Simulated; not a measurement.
Runs of the program on TiAu. Symmetry: Pm-3m, No. 221, cubic system. The conventional cell has a = 3.254 Å, b = 3.254 Å, c = 3.254 Å, α = 90.00°, β = 90.00°, γ = 90.00°. Au (site symmetry m-3m) has 8 Ti at 2.82 Å as nearest neighbours. Around Ti (site symmetry m-3m) lie 8 Au at 2.82 Å. Measurements of this composition are mostly on another form, of space group No. 51.

| task | level | spin | cell | k mesh | cutoff (eV) | points for each segment of the path | mesh quality | gap on the mesh (eV) | pressure (GPa) | relaxed volume (Å³/atom) |
| --- | --- | --- | --- | --- | --- | --- | --- | --- | --- | --- |
| band structure | LDA | SOC, no magnetisation | as given | 6 × 6 × 6 | 420 | 14 | not flagged | none | -9.9 | - |
| band structure | PBEsol | off | as given | 8 × 8 × 8 | 420 | 14 | not flagged | none | -5.0 | - |
| single point | r2SCAN0 | off | as given | 5 × 5 × 5 | 500 | - | coarse | none | (a) | - |
| relaxation of cell and atoms | PBEsol | off | relaxed | 8 × 8 × 8 | 420 | - | not flagged | none | 0.0 | (b) |
| relaxation of cell and atoms | LDA | off | relaxed | 8 × 8 × 8 | 420 | - | not flagged | none | 0.0 | 16.20 |

Alike in all rows: potentials or basis built-in PAW; smearing fermi-dirac 0.05 eV.

**Question.** Fill in the values left out.

**Answer.** (a) -4.6; (b) 16.65.

Caveats: some runs use coarse meshes; the PAW data sets come from PBE, with cores solved anew for the run's functional, which leaves a small shift of forces and pressure; the plane-wave basis is chosen anew once the cell has moved, so the energies of steps on either side of that aren't comparable (some runs); spin-orbit coupling is left out, which moves the levels of the heavy elements (some runs); the thresholds are loose for stress (some runs).

A k mesh can miss the band edges, and rows without SOC leave out spin-orbit coupling on Au.

A gap of «none» marks a metal or a gap under the smearing width.

Wall time of the runs with 2 atoms in the input: PBEsol band structure, 3.7 s; PBEsol cell relaxation, 11 s; LDA cell relaxation, 12 s; LDA band structure with spin-orbit coupling, 18 s; r2SCAN0 single point, 23 s. They ran on 2 threads of Intel Xeon at 2.5 GHz (Skylake/Cascade Lake) or Intel Xeon at 2.7 GHz. Launch command: `dft run input.yaml --threads 2 --pin off --max-ram 5632MiB --backend cpu --events-out ev --progress --plain --runs-dir out`. This isn't a like-for-like benchmark. The hosts were shared with other jobs. The program was a development build.
